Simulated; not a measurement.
**EuCd2P2 under changes of volume**

One of the cells (23.267 Å³/atom); the others are scaled copies at fixed shape and fractional positions:

```
Eu Cd P
1.0
     4.33973    0.00000    0.00000
    -2.16986    3.75832    0.00000
     0.00000    0.00000    7.13262
Eu Cd P
1 2 2
Direct
  0.00000 0.00000 0.00000
  0.33333 0.66667 0.63841
  0.66667 0.33333 0.36159
  0.33333 0.66667 0.24703
  0.66667 0.33333 0.75297
```

The cell is a database's computed one.

```yaml
Program: an electronic-structure code
Functional: PBEsol
Potentials_or_basis: built-in PAW
Cutoff: "420 eV (not typed: the program's choice for these potentials)"
k_mesh: 7 × 7 × 4
Occupations: fermi-dirac, width 0.05 eV
Spin: collinear spin, ferromagnetic start
Starting_moments: "[7.0, 0.0, 0.0, 0.0, 0.0] μB"
```

| volume (Å³/atom) | energy over the lowest point (meV/atom) | pressure (GPa) | moment (μB per cell) | largest force (eV/Å) |
| --- | --- | --- | --- | --- |
| 21.871 | 0.38 | 0.8 | 7.00 | 0.266 |
| 22.336 | 0.00 | -0.6 | 6.99 | 0.192 |
| 22.801 | ? | ? | ? | ? |
| 23.267 | 10.41 | -2.9 | 6.97 | 0.064 |
| 23.732 | 20.41 | -3.9 | 6.96 | 0.008 |
| 24.197 | 33.17 | -4.8 | 6.96 | 0.043 |
| 24.663 | 48.43 | -5.6 | 6.96 | 0.090 |

Problem. What does the run at 22.801 Å³/atom give?

Solution. Energy over the lowest point 3.49 meV/atom; pressure -1.8 GPa; moment 6.98 μB per cell; largest force 0.126 eV/Å.

Worked out: A Birch-Murnaghan fit of order 3 (a polynomial in V^(-2/3)) to the other rows has its minimum at 22.14 Å³/atom with B0 = V·E''(V) = 66 GPa and B' = 4.3 at fixed shape and positions, which overstates the stiffness. It gives 3.47 meV/atom at 22.801 Å³/atom, against the run's 3.49, and -dE/dV = -1.8 GPa, against -1.8. A parabola through the other rows of the moment, of slope -0.0207 μB per Å³/atom there, gives 6.98 μB, against the run's 6.98.

Energies are extrapolated to zero smearing.

Caveats: a cell with one magnetic atom can't hold antiferromagnetic order, which such compounds often take; without U or exact exchange the f levels are misplaced, which can close gaps and shift moments and volumes; the PAW data sets come from PBE, with cores solved anew for the run's functional, which leaves a small shift of forces and pressure.

Run times: 7 timed runs behind this (PBEsol single point; inputs of 5 atoms) needed 14 to 19 s of wall time each (median 16 s), on 2 threads of Arm Neoverse V2. Launch command: `dft run input.yaml --threads 2 --pin off --max-ram 5632MiB --backend cpu --events-out ev --progress --plain --runs-dir out`. The hosts were shared, and the program was a development build.
